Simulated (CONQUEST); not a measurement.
The system is CdTe.

```
Te Cd
1.0
     4.53255    0.00000    0.00000
     0.00000    4.53255    0.00000
     0.00000    0.00000    6.41000
Te Cd
2 2
Direct
  0.49310 0.00097 0.74204
  0.99310 0.50097 0.24204
  0.49575 0.50158 0.50336
  0.99575 0.00158 0.00336
```

The cell isn't the ideal one: atoms moved at random, drawn with an rms of 0.05 Å.

Base run:

- Program: CONQUEST 1.3
- Functional: PBE
- Potentials or basis: PseudoDojo NC PBE, DZ, grid cutoff 120 Ha
- k mesh: 6 × 6 × 4
- Occupations: fermi-dirac, width 0.05 eV
- Spin: no spin polarisation

Its results: band gap on the k mesh 0.66 eV; pressure 6.8 GPa; largest force 0.457 eV/Å.

Task: The run is repeated on the same cell with these changes: potentials or basis from PseudoDojo NC PBE, DZ, grid cutoff 120 Ha to PseudoDojo NC PBE, DZP, multi-site functions of range 12 bohr, grid cutoff 120 Ha. What comes out?

Result: Band gap on the k mesh 0.98 eV; pressure 5.4 GPa; largest force 0.429 eV/Å.

Caveats: spin-orbit coupling is left out, which moves the levels of the heavy elements; the basis of atomic orbitals isn't converged, which shifts pressures, moduli and gaps; the atomic basis is small (some runs); multi-site functions contract the basis, which raises the energy a little and makes forces and stress less exact (some runs); the box holds several primitive cells, so bands are folded and the points are those of the box's own zone (some runs).

A k mesh can miss the band edges.

Of two timed runs behind this (PBE single point), the shorter needed 28 s of wall time and the longer 1.8 min, on one thread of Intel Xeon 6975P-C (Granite Rapids) or Intel Xeon Platinum 8375C (Ice Lake). Launch command: `Conquest`. The hosts were shared with other jobs.
